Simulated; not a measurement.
Crystal: GaAs.

```xyz
4
Lattice="3.9936 0.0000 0.0000 -1.9968 3.4586 0.0000 0.0000 0.0000 6.5861" Properties=species:S:1:pos:R:3 pbc="T T T"
As    1.9968    1.1529    5.7564
As    0.0000    2.3057    2.4633
Ga    1.9968    1.1529    3.2929
Ga    0.0000    2.3057    6.5860
```

Measurements of this composition are mostly on another form, of space group No. 216.

Base run:

| Quantity | Value |
| --- | --- |
| Program | unnamed code |
| Functional | PBE |
| Potentials or basis | built-in PAW |
| Cutoff | 250 eV |
| Density cutoff | 1000 eV |
| k mesh | 8 × 8 × 4 |
| Occupations | fermi-dirac, width 0.05 eV |
| Spin | no spin polarisation |

Its results: band gap on the k mesh 0.41 eV, direct; pressure 3.6 GPa; largest force 0.010 eV/Å.

Question: The run is repeated on the same cell with these changes: functional from PBE to r2SCAN; cutoff from 250 eV to 500 eV (not typed: the program's choice for these potentials); spin from no spin polarisation to spin-orbit coupling, no magnetisation; potential files from those of the base run to others of the same set. What comes out?

Answer: Band gap on the k mesh 0.86 eV, direct; pressure 0.0 GPa; largest force 0.011 eV/Å.

Several settings changed at once, so the effect can't be laid on one alone.

Caveats: the pressure holds a Pulay correction of +48.9 GPa for the finite cutoff (some runs); the cutoff lies under the one recommended for these potentials (some runs); the PAW data sets come from PBE, with cores solved anew for the run's functional, which leaves a small shift of forces and pressure (some runs).

Wall time of the runs with 4 atoms in the input: PBE single point, 2.4 s; r2SCAN band structure with spin-orbit coupling, 2.6 min. They ran on 2 threads of AMD EPYC 7R43 (Zen 3). Launch command: `dft run input.yaml --threads 2 --pin off --max-ram 5120MiB --backend cpu --events-out ev --progress --plain --runs-dir out`. This isn't a like-for-like benchmark. The hosts were shared, so the times are rough. The program was a development build.
